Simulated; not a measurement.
# ZnSe: a listed cell, distorted in several ways

Aim: see how energy, forces, stress and gap of ZnSe answer to random distortions, further strains and shifts, other functionals. Nothing is relaxed unless a step says so.

Program: an electronic-structure code. Level of theory: DFT PBEsol, scalar-relativistic, plane waves, PAW. These are calculated values, not measurements.

4 further runs of the same task are left out: 1 for a known fault of the program, 1 that didn't finish, 2 set aside as unsound or not needed.

### 1 The structure to begin with

It takes space group F-43m (No. 216, cubic). Conventional cell: a = 5.668 Å, b = 5.668 Å, c = 5.668 Å, α = 90.00°, β = 90.00°, γ = 90.00°. Zn (site symmetry -43m) is surrounded by 4 Se at 2.45 Å. Around Se (site symmetry -43m) lie 4 Zn at 2.45 Å.

As a file:

```
Zn Se
1.0
     0.00000    2.83380    2.83380
     2.83380    0.00000    2.83380
     2.83380    2.83380    0.00000
Zn Se
1 1
Direct
  0.00000 0.00000 0.00000
  0.75000 0.75000 0.75000
```

The structure comes from the Crystallography Open Database.

### 2 A random distortion, cell strained

Against the listed cell: strain xx, yy, zz, yz, xz, xy = +4.1, +4.3, +4.7, -0.5, +0.1, -0.1 %; atoms moved by 0.10 Å root mean square, at most 0.10 Å.

File input.yaml:

```yaml
crystal:
  lattice:
    - [-0.000510084, 2.941427724, 2.953754754]
    - [2.954774922, -0.018192996, 2.971437666]
    - [2.947237014, 2.951572728, -0.010655088]
  atoms:
    - { symbol: Zn, position: [0.0064983414, 0.0010251253, -0.0279853906] }
    - { symbol: Se, position: [0.7435016586, 0.7489748747, 0.7779853906] }
basis:
  ecutwfc: 420
kpoints:
  mp_grid: { grid: [8, 8, 8] }
hamiltonian:
  xc: pbesol
scf:
  occupations: { method: gaussian, width: 0.02 }
output:
  forces: true
  stress: true
  eigenvalues: true
  write_density: true
  write_potential: true
  elf: true
  volumetric_format: npy
```

The run is started by

```bash
$ dft run input.yaml --threads 1 --pin off --max-ram 1331MiB --backend cpu --events-out ev --progress --plain --runs-dir out
```

Standard output, cut to the lines that bear on the results:

```text
Warning: RAYON_NUM_THREADS=1 ignored (pool sized by the plan → 1); use --threads N
[...]
Pseudopotentials: kind: paw
Pseudopotential: Zn, paw, valence charge 12, recommended cutoff 420 eV (normal), Zn.paw
Pseudopotential: Se, paw, valence charge 16, recommended cutoff 420 eV (normal), Se.paw
Functional definition: PBEsol
[...]
Crystal: 2 atoms, lattice volume = 51.775 Å³
Basis set: ecut = 420 eV, 965 PW (Γ), exchange–correlation on 60×60×60 points (8 copies of the dense FFT grid, shifted against one another)
Bands: 18, of which v1, the nominal top of the filled ones, is band 14 counted from 1 (13 counted from 0)
Symmetry: 1 space group operations
Space group: P1 (ITA 1), of the structure as read, at distance tolerance 3.7e-5 Å
k-points: 260 of 512 (time reversal used)
[...]
SCF iter   1: F=—  HF=-8706.216788 eV  |F-HF|=—  |Δ(HF+E_count)|=         —  Δρ=3.63e-3  dr2=8.32e-3  ethr=1.77e-3  ⟨swp⟩=6.0  Hψ=24006  notcnv=0
[...]
SCF iter   6: F=-8706.214205 eV  HF=-8706.214205 eV  |F-HF|=5.46e-8  |Δ(HF+E_count)|=   8.00e-7  Δρ=1.27e-5  dr2=7.38e-8  ethr=3.57e-10  ⟨swp⟩=6.4  Hψ=31294  notcnv=0
[...]
SCF converged after 6 iterations
Free energy (F): -8706.214205 eV
[...]
E sigma→0 (E₀):  -8706.214205 eV
Fermi energy:    5.455942 eV
[...]
--- Forces (eV/Å), atoms counted from 1 ---
  atom   1  Zn     0.50937102     0.37649398     0.08847786
  atom   2  Se    -0.50937428    -0.37649766    -0.08847095
[...]
--- Stress (GPa, compression-positive) ---
       -6.144158       0.665128       0.347798
        0.665128      -6.094197       0.917427
        0.347798       0.917427      -6.093070
  P = ⅓ Tr σ = -6.1105 GPa (-61.105 kbar)
--- Band table (eV; the first three rows and the last of 260) ---
  k-point 0: bands = ["-41.6868", "-41.6845", "-41.6604", "-41.6498", "-41.6461", "-7.5671", "-1.2933", "-1.2355", "-1.1335", "-0.9550", "-0.9523", "4.7619", "4.9817", "5.1763", "5.7356", "10.6858", "10.7581", "11.0202"]
[...]
```

Run time: 32 s. Hardware: 1 thread of an Arm CPU, shared host; peak memory 0.51 GiB.

Density in a lattice plane of the grid's cell (edges 4.17 and 4.17 Å, at 0.001 of the third edge), which holds Zn.

Ten even steps from '0' (0.02 e/Å³) to '9' (40.40 e/Å³):
```
984100000000000000000025
453100000000000000000001
011100000000000000000000
000000000000000000000000
000000000000000000000000
000000000000000000000000
000000000000000000000000
000000000000000000000000
000000000000000000000000
000000000000000000000000
000000000000000000000000
000000000000000000000000
000000000000000000000000
000000000000000000000000
000000000000000000000000
000000000000000000000000
000000000000000000000000
000000000000000000000011
420000000000000000000124
962000000000000000000137
```
Columns run along the first of these edges and rows up along the second, over one cell in 24 and 20 even steps from the bottom left corner. Atoms in the plane (fractional): Zn at (0.01, 0.97).

ELF in the same plane.

Values, 12 rows by 12 columns:
```
0.00 0.00 0.07 0.19 0.39 0.66 0.69 0.68 0.65 0.39 0.19 0.05
0.08 0.04 0.10 0.18 0.34 0.69 0.74 0.73 0.74 0.67 0.37 0.18
0.19 0.18 0.18 0.18 0.30 0.67 0.76 0.75 0.75 0.75 0.65 0.33
0.29 0.18 0.17 0.17 0.27 0.59 0.74 0.76 0.76 0.76 0.73 0.60
0.44 0.22 0.15 0.14 0.19 0.42 0.66 0.75 0.78 0.77 0.74 0.67
0.49 0.24 0.10 0.07 0.08 0.21 0.46 0.67 0.76 0.78 0.76 0.68
0.43 0.22 0.08 0.03 0.03 0.07 0.20 0.41 0.58 0.66 0.67 0.60
0.28 0.17 0.07 0.02 0.01 0.02 0.07 0.16 0.25 0.30 0.32 0.32
0.16 0.15 0.10 0.05 0.03 0.04 0.06 0.11 0.15 0.16 0.16 0.16
0.15 0.16 0.15 0.13 0.12 0.13 0.14 0.15 0.16 0.17 0.15 0.12
0.02 0.12 0.17 0.20 0.27 0.33 0.33 0.29 0.21 0.19 0.10 0.01
0.00 0.01 0.13 0.20 0.39 0.54 0.57 0.54 0.39 0.21 0.11 0.00
```
Columns run along the first of these edges and rows up along the second, over one cell in 12 and 12 even steps from the bottom left corner. Atoms in the plane (fractional): Zn at (0.01, 0.97).

Both are smooth fields of the valence electrons: close to the nuclei they are not physical.

Outside the cores ELF peaks at 0.84 in the shell around Se, 0.9 Å from Se; 0.83 on the Se–Zn line, 0.9 Å from Se.

### 3 The same system, input altered

Changes to input.yaml since step 2:

```diff
@@ -14,11 +14,9 @@
   xc: pbesol
+  hubbard: { sites: [{ species: Se, l: p, u_eff: -5.0 }] }
 scf:
   occupations: { method: gaussian, width: 0.02 }
+  max_iter: 80
 output:
   forces: true
+  eigenvalues: true
   stress: true
-  eigenvalues: true
-  write_density: true
-  write_potential: true
-  elf: true
-  volumetric_format: npy
```

The run is started by

```bash
$ dft run input.yaml --threads 1 --pin off --max-ram 1331MiB --backend cpu --events-out ev --progress --plain --runs-dir out
```

Standard output, cut to the lines that bear on the results:

```text
Warning: RAYON_NUM_THREADS=1 ignored (pool sized by the plan → 1); use --threads N
Zn: projections on atomic orbitals take those of the free atom [Ar] 3d10 4s2, of charge +0.00 (hamiltonian.pseudopotentials.projection_atoms); the dataset's partial waves leave at most 6.8e-7 of an orbital's norm unspanned inside its sphere
Se: projections on atomic orbitals take those of the free atom [Ar] 3d10 4s2 4p4, of charge +0.00 (hamiltonian.pseudopotentials.projection_atoms); the dataset's partial waves leave at most 2.3e-6 of an orbital's norm unspanned inside its sphere
[...]
[... 4 set-up lines as earlier in the session ...]
[...]
Crystal: 2 atoms, lattice volume = 51.775 Å³
[...]
SCF iter   8: F=-8708.330058 eV  HF=-8708.330058 eV  |F-HF|=1.82e-12  |Δ(HF+E_count)|=   8.36e-7  Δρ=2.74e-6  dr2=4.04e-9  ethr=3.57e-10  ⟨swp⟩=3.9  Hψ=21330  notcnv=0
[...]
SCF converged after 8 iterations
Free energy (F): -8708.330058 eV
[...]
E sigma→0 (E₀):  -8708.330058 eV
Fermi energy:    6.462350 eV
[...]
--- Forces (eV/Å), atoms counted from 1 ---
  atom   1  Zn     0.64627507     0.47196286     0.06226738
  atom   2  Se    -0.64626368    -0.47195463    -0.06225834
[...]
--- Stress (GPa, compression-positive) ---
       -3.929535       0.451063       0.844289
        0.451063      -3.838872       1.530673
        0.844289       1.530673      -3.762791
  P = ⅓ Tr σ = -3.8437 GPa (-38.437 kbar)
--- Band table (eV; the first three rows and the last of 260) ---
  k-point 0: bands = ["-42.3100", "-42.3081", "-42.2908", "-42.2832", "-42.2806", "-7.8732", "-0.8825", "-0.8269", "-0.7270", "-0.5866", "-0.5809", "5.6817", "5.9188", "6.1902", "6.5411", "10.7431", "10.8157", "11.0756"]
[...]
Occupation matrices written to <dir>
```

Wall time 32 s (1 thread of an Arm CPU, shared host); peak memory 0.58 GiB.

### 4 Checking the result

The program finished normally. Convergence says nothing about whether the input makes sense.

Look at the input: hamiltonian.hubbard.sites is [{species: Se, l: p, u_eff: -5.0}]. The Hubbard parameter is far from any physical value.

The way back: delete hamiltonian.hubbard.sites.

| run | ending | energy change | pressure (GPa) | gap (eV) | force (eV/Å) | cycles | time |
| --- | --- | --- | --- | --- | --- | --- | --- |
| step 2 | converged | 0 | -6.1 | 0.56 | 0.64 | 6 | 32 s |
| altered | converged | -1.06 eV/atom (U changed: no physical gain or loss) | -3.8 | 0.16 | 0.80 | 8 | 32 s |

Changing the Hubbard U moves the energy by -1.06 eV/atom, and the pressure goes from -6.1 to -3.8 GPa, the gap on the mesh goes from 0.56 to 0.16 eV and the largest force goes from 0.64 to 0.80 eV/Å. The U term adds an energy of its own, so the shift says nothing about which run is better.

### 5 A change within the space group

Against the listed cell: strain xx, yy, zz, yz, xz, xy = -2.1, -2.1, -2.1, +0.0, +0.0, +0.0 %.

File input.yaml:

```yaml
crystal:
  lattice:
    - [0.0, 2.775083664, 2.775083664]
    - [2.775083664, 0.0, 2.775083664]
    - [2.775083664, 2.775083664, 0.0]
  atoms:
    - { symbol: Zn, position: [0.0, 0.0, 0.0] }
    - { symbol: Se, position: [0.75, 0.75, 0.75] }
basis:
  ecutwfc: 420
kpoints:
  mp_grid: { grid: [8, 8, 8] }
hamiltonian:
  xc: pbesol
scf:
  occupations: { method: gaussian, width: 0.02 }
output:
  forces: true
  stress: true
  eigenvalues: true
```

The run is started by

```bash
$ dft run input.yaml --threads 1 --pin off --max-ram 1331MiB --backend cpu --events-out ev --progress --plain --runs-dir out
```

Standard output, cut to the lines that bear on the results:

```text
Warning: RAYON_NUM_THREADS=1 ignored (pool sized by the plan → 1); use --threads N
[...]
[... 4 set-up lines as earlier in the session ...]
[...]
Crystal: 2 atoms, lattice volume = 42.742 Å³
Basis set: ecut = 420 eV, 869 PW (Γ), exchange–correlation on 54×54×54 points (8 copies of the dense FFT grid, shifted against one another)
Bands: 18, of which v1, the nominal top of the filled ones, is band 14 counted from 1 (13 counted from 0)
Symmetry: 24 space group operations
Space group: F-43m (ITA 216), of the structure as read, at distance tolerance 3.5e-5 Å
k-points: 29 of 512 (time reversal used)
[...]
SCF iter   1: F=—  HF=-8706.438044 eV  |F-HF|=—  |Δ(HF+E_count)|=         —  Δρ=4.07e-3  dr2=6.44e-3  ethr=1.77e-3  ⟨swp⟩=6.0  Hψ=2765  notcnv=0
[...]
SCF iter   6: F=-8706.435630 eV  HF=-8706.435630 eV  |F-HF|=1.15e-8  |Δ(HF+E_count)|=   4.79e-7  Δρ=8.38e-6  dr2=2.08e-8  ethr=3.57e-10  ⟨swp⟩=3.6  Hψ=2414  notcnv=0
[...]
SCF converged after 6 iterations
Free energy (F): -8706.435630 eV
[...]
E sigma→0 (E₀):  -8706.435630 eV
Fermi energy:    8.248569 eV
[...]
--- Forces (eV/Å), atoms counted from 1 ---
  atom   1  Zn    -0.00000000     0.00000000    -0.00000000
  atom   2  Se     0.00000000    -0.00000000     0.00000000
[...]
--- Stress (GPa, compression-positive) ---
        3.224426      -0.000000      -0.000000
       -0.000000       3.224426       0.000000
       -0.000000       0.000000       3.224426
  P = ⅓ Tr σ = 3.2244 GPa (32.244 kbar)
--- Band table (eV; the first three rows and the last of 29) ---
  k-point 0: bands = ["-39.5109", "-39.5109", "-39.5109", "-39.5052", "-39.5052", "-6.1760", "0.7336", "0.7336", "0.7336", "1.1654", "1.1654", "7.5389", "7.5389", "7.5389", "8.9580", "13.2571", "13.2571", "13.2571"]
[...]
```

It took 2.7 s on 1 thread of an Arm CPU, shared host; peak memory 0.31 GiB.

### 6 Functional and cell changed: r2SCAN

Against the listed cell: strain xx, yy, zz, yz, xz, xy = +0.3, +0.3, +0.3, +0.0, +0.0, +0.0 %.

File input.yaml:

```yaml
crystal:
  lattice:
    - [0.0, 2.841252894, 2.841252894]
    - [2.841252894, 0.0, 2.841252894]
    - [2.841252894, 2.841252894, 0.0]
  atoms:
    - { symbol: Zn, position: [0.0, 0.0, 0.0] }
    - { symbol: Se, position: [0.75, 0.75, 0.75] }
basis:
  ecutwfc: 500
kpoints:
  mp_grid: { grid: [8, 8, 8] }
hamiltonian:
  xc: r2scan
scf:
  occupations: { method: gaussian, width: 0.02 }
output:
  forces: true
  stress: true
  eigenvalues: true
  populations: true
```

The run is started by

```bash
$ dft run input.yaml --threads 1 --pin off --max-ram 1331MiB --backend cpu --events-out ev --progress --plain --runs-dir out
```

Standard output, cut to the lines that bear on the results:

```text
Warning: RAYON_NUM_THREADS=1 ignored (pool sized by the plan → 1); use --threads N
[...]
[... 1 set-up line as earlier in the session ...]
Pseudopotential: Zn, paw, valence charge 12, recommended cutoff 500 eV (meta_gga), Zn.paw
Pseudopotential: Se, paw, valence charge 16, recommended cutoff 500 eV (meta_gga), Se.paw
Functional definition: r2SCAN
[...]
Crystal: 2 atoms, lattice volume = 45.873 Å³
Basis set: ecut = 500 eV, 1211 PW (Γ), exchange–correlation on 120×120×120 points (64 copies of the dense FFT grid, shifted against one another)
Bands: 18, of which v1, the nominal top of the filled ones, is band 14 counted from 1 (13 counted from 0)
[... 1 set-up line as earlier in the session ...]
Space group: F-43m (ITA 216), of the structure as read, at distance tolerance 3.6e-5 Å
k-points: 29 of 512 (time reversal used)
[...]
SCF converged after 7 iterations
Free energy (F): -8805.497865 eV
[...]
E sigma→0 (E₀):  -8805.497865 eV
Fermi energy:    7.272713 eV
[...]
--- Forces (eV/Å), atoms counted from 1 ---
  atom   1  Zn    -0.00000000     0.00000000    -0.00000000
  atom   2  Se     0.00000000    -0.00000000    -0.00000000
[...]
--- Stress (GPa, compression-positive) ---
       -0.578417      -0.000000      -0.000000
       -0.000000      -0.578417       0.000000
       -0.000000       0.000000      -0.578417
  P = ⅓ Tr σ = -0.5784 GPa (-5.784 kbar)
--- Band table (eV; the first three rows and the last of 29) ---
  k-point 0: bands = ["-41.1985", "-41.1985", "-41.1985", "-41.1927", "-41.1927", "-7.3011", "-0.3060", "-0.3060", "-0.3060", "0.0875", "0.0875", "6.3579", "6.3579", "6.3579", "8.1873", "12.6813", "12.6813", "12.6813"]
[...]
--- Löwdin populations: 2 sites ---
  site symbol       q [e]
     0     Zn     10.7313
     1     Se     17.0837
  spilling = 0.006607 (of n_electrons = 28.000000)
```

Wall time 8 s (1 thread of an Arm CPU, shared host); peak memory 0.43 GiB.

By site:

| atom | Löwdin electrons |
| --- | --- |
| Zn1 | 10.73 |
| Se2 | 17.08 |

The Löwdin counts miss 0.19 of the 28 electrons, which the atomic orbitals do not span, so they are no charges.

### 7 Changed: xc_grid 1, dispersion d3bjatm

Changes to input.yaml since step 6:

```diff
@@ -10,2 +10,3 @@
   ecutwfc: 500
+  xc_grid: 1
 kpoints:
@@ -14,2 +15,3 @@
   xc: r2scan
+  dispersion: d3bjatm
 scf:
@@ -18,4 +20,3 @@
   forces: true
+  eigenvalues: true
   stress: true
-  eigenvalues: true
-  populations: true
```

The run is started by

```bash
$ dft run input.yaml --threads 1 --pin off --max-ram 1331MiB --backend cpu --events-out ev --progress --plain --runs-dir out
```

Standard output, cut to the lines that bear on the results:

```text
Warning: RAYON_NUM_THREADS=1 ignored (pool sized by the plan → 1); use --threads N
[...]
[... 4 set-up lines as earlier in the session ...]
[...]
Crystal: 2 atoms, lattice volume = 45.873 Å³
Basis set: ecut = 500 eV, 1211 PW (Γ)
Bands: 18, of which v1, the nominal top of the filled ones, is band 14 counted from 1 (13 counted from 0)
[... 2 set-up lines as earlier in the session ...]
k-points: 29 of 512 (time reversal used)
[...]
SCF iter   1: F=—  HF=-8805.766701 eV  |F-HF|=—  |Δ(HF+E_count)|=         —  Δρ=1.40e-2  dr2=4.16e-2  dr2_τ=5.48e-3  ethr=1.77e-3  ⟨swp⟩=5.9  Hψ=2826  notcnv=0
[...]
SCF iter   7: F=-8805.762694 eV  HF=-8805.762694 eV  |F-HF|=6.49e-9  |Δ(HF+E_count)|=   2.58e-8  Δρ=8.93e-6  dr2=2.61e-8  dr2_τ=9.66e-11  ethr=3.57e-10  ⟨swp⟩=3.0  Hψ=1926  notcnv=0
[...]
SCF converged after 7 iterations
Free energy (F): -8805.762694 eV
[...]
E sigma→0 (E₀):  -8805.762694 eV
Fermi energy:    7.272524 eV
[...]
--- Forces (eV/Å), atoms counted from 1 ---
  atom   1  Zn    -0.00000000     0.00000000    -0.00000000
  atom   2  Se     0.00000000    -0.00000000     0.00000000
[...]
--- Stress (GPa, compression-positive) ---
       -1.306046      -0.000000      -0.000000
       -0.000000      -1.306046       0.000000
       -0.000000       0.000000      -1.306046
  P = ⅓ Tr σ = -1.3060 GPa (-13.060 kbar)
--- Band table (eV; the first three rows and the last of 29) ---
  k-point 0: bands = ["-41.1989", "-41.1989", "-41.1989", "-41.1931", "-41.1931", "-7.3010", "-0.3060", "-0.3060", "-0.3060", "0.0878", "0.0878", "6.3586", "6.3586", "6.3586", "8.1863", "12.6812", "12.6812", "12.6812"]
[...]
```

It took 6.3 s on 1 thread of an Arm CPU, shared host; peak memory 0.34 GiB.

| run | ending | energy change | pressure (GPa) | gap (eV) | force (eV/Å) | cycles | time |
| --- | --- | --- | --- | --- | --- | --- | --- |
| step 6 | converged | 0 | -0.6 | 1.83 | 0.00 | 7 | 8 s |
| variant | converged | -132.4 meV/atom (offset of the dispersion model) | -1.3 | 1.83 | 0.00 | 7 | 6.3 s |

Changing the numerical grids and dispersion term moves the energy by -132.4 meV/atom, and the pressure goes from -0.6 to -1.3 GPa.

### 8 Functional and cell changed: PBE

The change: strain xx, yy, zz, yz, xz, xy = +4.4, +4.4, +4.4, +0.0, +0.0, +0.0 %.

File input.yaml:

```yaml
crystal:
  lattice:
    - [0.0, 2.959280664, 2.959280664]
    - [2.959280664, 0.0, 2.959280664]
    - [2.959280664, 2.959280664, 0.0]
  atoms:
    - { symbol: Zn, position: [0.0, 0.0, 0.0] }
    - { symbol: Se, position: [0.75, 0.75, 0.75] }
basis:
  ecutwfc: 420
kpoints:
  mp_grid: { grid: [8, 8, 8] }
hamiltonian:
  xc: pbe
scf:
  occupations: { method: gaussian, width: 0.02 }
output:
  forces: true
  stress: true
  eigenvalues: true
  populations: true
```

The run is started by

```bash
$ dft run input.yaml --threads 1 --pin off --max-ram 1331MiB --backend cpu --events-out ev --progress --plain --runs-dir out
```

Standard output, cut to the lines that bear on the results:

```text
Warning: RAYON_NUM_THREADS=1 ignored (pool sized by the plan → 1); use --threads N
[...]
[... 3 set-up lines as earlier in the session ...]
Functional definition: PBE
[...]
Crystal: 2 atoms, lattice volume = 51.831 Å³
Basis set: ecut = 420 eV, 965 PW (Γ), exchange–correlation on 60×60×60 points (8 copies of the dense FFT grid, shifted against one another)
Bands: 18, of which v1, the nominal top of the filled ones, is band 14 counted from 1 (13 counted from 0)
[... 1 set-up line as earlier in the session ...]
Space group: F-43m (ITA 216), of the structure as read, at distance tolerance 3.7e-5 Å
k-points: 29 of 512 (time reversal used)
[...]
SCF converged after 6 iterations
Free energy (F): -8789.466113 eV
[...]
E sigma→0 (E₀):  -8789.466113 eV
Fermi energy:    5.520025 eV
[...]
--- Forces (eV/Å), atoms counted from 1 ---
  atom   1  Zn    -0.00000000     0.00000000    -0.00000000
  atom   2  Se     0.00000000    -0.00000000    -0.00000000
[...]
--- Stress (GPa, compression-positive) ---
       -4.357411       0.000000      -0.000000
        0.000000      -4.357411       0.000000
       -0.000000       0.000000      -4.357411
  P = ⅓ Tr σ = -4.3574 GPa (-43.574 kbar)
--- Band table (eV; the first three rows and the last of 29) ---
  k-point 0: bands = ["-41.4962", "-41.4962", "-41.4962", "-41.4937", "-41.4937", "-7.3915", "-1.0353", "-1.0353", "-1.0353", "-0.7717", "-0.7717", "5.1223", "5.1223", "5.1223", "5.9172", "10.9432", "10.9432", "10.9432"]
[...]
--- Löwdin populations: 2 sites ---
  site symbol       q [e]
     0     Zn     10.8080
     1     Se     17.0056
  spilling = 0.006656 (of n_electrons = 28.000000)
```

Run time: 3.6 s. Hardware: 1 thread of an Arm CPU, shared host; peak memory 0.32 GiB.

By site:

| atom | Löwdin electrons |
| --- | --- |
| Zn1 | 10.81 |
| Se2 | 17.01 |

The Löwdin counts miss 0.19 of the 28 electrons, which the atomic orbitals do not span, so they are no charges.

### 9 All points side by side

| step | case | energy (meV/atom) | pressure (GPa) | largest force (eV/Å) | gap on the mesh (eV) |
| --- | --- | --- | --- | --- | --- |
|  | listed cell, run earlier | 0 | -1.1 | 0.00 | 1.17 |
| 2 | a random distortion, cell strained | +118.7 | -6.1 | 0.64 | 0.56 |
| 5 | a change within the space group | +8.0 | 3.2 | 0.00 | 1.42 |
| 6 | functional and cell changed: r2SCAN | n/a | -0.6 | 0.00 | 1.83 |
| 8 | functional and cell changed: PBE | n/a | -4.4 | 0.00 | 0.79 |

Energies are counted from the listed cell, with the smearing taken to zero. Other atoms or functionals have another zero of energy (n/a). 

What this shows: The listed cell carries -1.1 GPa and forces up to 0.00 eV/Å at this level, so it is not this functional's equilibrium. The comparable points lie above the listed cell. The costliest is step 2, at 119 meV/atom. Among the distorted cells of the listed formula and level the largest force, 0.64 eV/Å, comes in step 2, shared by 2 atoms. Among the distorted cells of the listed formula and level the gap runs from 0.56 eV to 1.42 eV.
